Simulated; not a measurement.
Input for the program (plane-wave DFT, PAW):

```yaml
crystal:
  lattice:
    - [3.259, 0.0, 0.0]
    - [0.0, 3.259, 0.0]
    - [0.0, 0.0, 3.259]
  atoms:
    - { symbol: Mg, position: [0.5, 0.5, 0.5] }
    - { symbol: Au, position: [0.0, 0.0, 0.0] }
basis:
  ecutwfc: 420
kpoints:
  mp_grid: { grid: [6, 6, 6] }
hamiltonian:
  xc: pbe
scf:
  occupations: { method: gaussian, width: 0.1 }
output:
  forces: true
  stress: true
  eigenvalues: true
```

Command:
```bash
dft run input.yaml --threads 1 --pin off --max-ram 2560MiB --backend cpu --events-out ev --progress --plain --runs-dir out
```

Computed with DFT PBE, scalar-relativistic, plane waves, PAW.

From the run's log, abridged (iterations and final results):

```
SCF iter   1: F=—  HF=-15074.292294 eV  |F-HF|=—  |Δ(HF+E_count)|=         —  Δρ=1.36e-3  dr2=7.17e-4  ethr=1.77e-3  ⟨swp⟩=4.8  Hψ=1598  notcnv=0
SCF iter   2: F=—  HF=-15074.293226 eV  |F-HF|=—  |Δ(HF+E_count)|=   9.32e-4  Δρ=8.01e-4  dr2=1.35e-4  ethr=2.47e-6  ⟨swp⟩=2.5  Hψ=793  notcnv=0
SCF iter   3: F=—  HF=-15074.293228 eV  |F-HF|=—  |Δ(HF+E_count)|=   2.28e-6  Δρ=3.46e-4  dr2=3.94e-5  ethr=4.65e-7  ⟨swp⟩=2.0  Hψ=617  notcnv=0  defer=1
SCF iter   4: F=—  HF=-15074.293181 eV  |F-HF|=—  |Δ(HF+E_count)|=   4.73e-5  Δρ=8.16e-5  dr2=6.41e-7  ethr=1.36e-7  ⟨swp⟩=2.0  Hψ=487  notcnv=0
SCF iter   5: F=-15074.293182 eV  HF=-15074.293182 eV  |F-HF|=7.00e-10  |Δ(HF+E_count)|=   8.03e-7  Δρ=8.27e-6  dr2=1.42e-8  ethr=2.21e-9  ⟨swp⟩=2.2  Hψ=551  notcnv=0
SCF iter   6: F=-15074.293182 eV  HF=-15074.293182 eV  |F-HF|=2.22e-10  |Δ(HF+E_count)|=   2.09e-9  Δρ=1.56e-6  dr2=2.88e-10  ethr=4.90e-11  ⟨swp⟩=3.0  Hψ=1291  notcnv=0
SCF 1 converged in 6 iterations: F = -15074.293182 eV  dr2 = 2.88e-10
SCF converged after 6 iterations
Free energy (F): -15074.293182 eV
Harris-Foulkes:  -15074.293182 eV  (|F-HF|=2.22e-10)
Internal energy: -15074.290055 eV  (E = F + TS)
E sigma→0 (E₀):  -15074.291618 eV
Entropy (-TS):   -0.003127 eV (-1.563 meV/atom)
Fermi energy:    14.435926 eV
--- Per-component energies (eV) ---
  E_band       = -606.992492
  E_kinetic    = 682.283720
  E_local      = -3454.857187  (includes V_loc(G=0)·N_el)
  E_nonlocal   = 166.909385
  E_hartree    = 1350.893234
  E_xc         = -258.731179
  E_vxc        = -314.924432  (∫ρ·V_xc dr)
  E_paw        = -9997.926984  (= ΣΔE_a)
  E_vpaw       = -388.191438  (= ΣTr[D̂ρ^β])
  E_aug_tail   = 0.001410  (compensation charges beyond the density's cutoff)
  E_ewald      = -3562.862453
  E_smearing   = -0.003127  (= −TS)
--- Forces (eV/Å), atoms counted from 1 ---
  atom   1  Mg     0.00000000     0.00000000     0.00000000
  atom   2  Au     0.00000000     0.00000000     0.00000000
--- Stress (GPa, compression-positive) ---
        4.256208       0.000000       0.000000
        0.000000       4.256208       0.000000
        0.000000       0.000000       4.256208
  P = ⅓ Tr σ = 4.2562 GPa (42.562 kbar)
--- Band table (eV; the first three rows and the last of 20) ---
  k-point 0: bands = ["-91.7304", "-61.3900", "-43.1425", "-43.1425", "-43.1425", "-28.1382", "-28.1382", "-28.1382", "5.2430", "8.5699", "8.5699", "10.3425", "10.3425", "10.3425", "19.8063", "19.8063", "19.8063", "23.2902", "23.2902"]
  k-point 1: bands = ["-91.7303", "-61.3898", "-43.1489", "-43.1420", "-43.1420", "-28.1419", "-28.1380", "-28.1380", "5.6808", "8.6387", "8.7774", "10.1505", "10.1505", "10.3645", "17.1532", "20.3935", "20.3935", "22.9182", "24.1250"]
  k-point 2: bands = ["-91.7300", "-61.3895", "-43.1616", "-43.1410", "-43.1410", "-28.1493", "-28.1377", "-28.1377", "6.7811", "8.7817", "9.3537", "9.8021", "9.8021", "10.4091", "13.8201", "21.8257", "21.8257", "22.1996", "24.8956"]
  k-point 19: bands = ["-91.7288", "-61.3878", "-43.1637", "-43.1637", "-43.1637", "-28.1501", "-28.1501", "-28.1501", "8.4734", "8.4734", "8.4734", "11.1145", "11.1145", "16.3720", "16.3720", "16.3720", "16.9784", "19.2079", "20.4530"]
```

Self-consistency was reached.

The k mesh is coarse. Spin–orbit coupling is left out, which can shift energies with elements as heavy as these.